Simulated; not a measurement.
The system is CuO.

```
Cu O
1.0
     4.16094    0.00000    0.00000
     0.00000    4.16094    0.00000
     0.00000    0.00000    3.88764
Cu O
3 3
Direct
  0.50000 0.00000 0.50000
  0.00000 0.50000 0.50000
  0.00000 0.00000 0.00000
  0.00000 0.00000 0.50000
  0.50000 0.00000 0.00000
  0.00000 0.50000 0.00000
```

Measurements of this composition are mostly on another form, of space group No. 15.

Base run:

| Item | Value |
| --- | --- |
| Program | unnamed code |
| Functional | LDA |
| Potentials or basis | built-in PAW |
| Cutoff | 420 eV (not typed: the program's choice for these potentials) |
| k mesh | 7 × 7 × 7 |
| Occupations | fermi-dirac, width 0.05 eV |
| Spin | no spin polarisation |

Its results: band gap on the k mesh none (metal or under the smearing width); pressure -11.5 GPa.

**Question.** The run is repeated on the same cell with these changes: functional from LDA to r2SCAN; cutoff from 420 eV (not typed: the program's choice for these potentials) to 500 eV (not typed: the program's choice for these potentials). What comes out?

**Answer.** Band gap on the k mesh none (metal or under the smearing width); pressure -4.8 GPa.

Caveats: an odd number of electrons without spin polarisation forces a metal; a magnetic or distorted state may lie lower; the run has no spin polarisation; semilocal functionals often make such compounds metallic where correlation or magnetic order opens a gap, which also shifts bond lengths; the PAW data sets come from PBE, with cores solved anew for the run's functional, which leaves a small shift of forces and pressure.

Wall times with 6 atoms in the input: LDA band structure, 13 s; r2SCAN band structure, 18 s. They ran on 2 threads of Intel Xeon Platinum 8259CL (Skylake/Cascade Lake). Launch command: `dft run input.yaml --threads 2 --pin off --max-ram 5632MiB --backend cpu --events-out ev --progress --plain --runs-dir out`. This isn't a like-for-like benchmark. The hosts were shared, and the program was a development build.
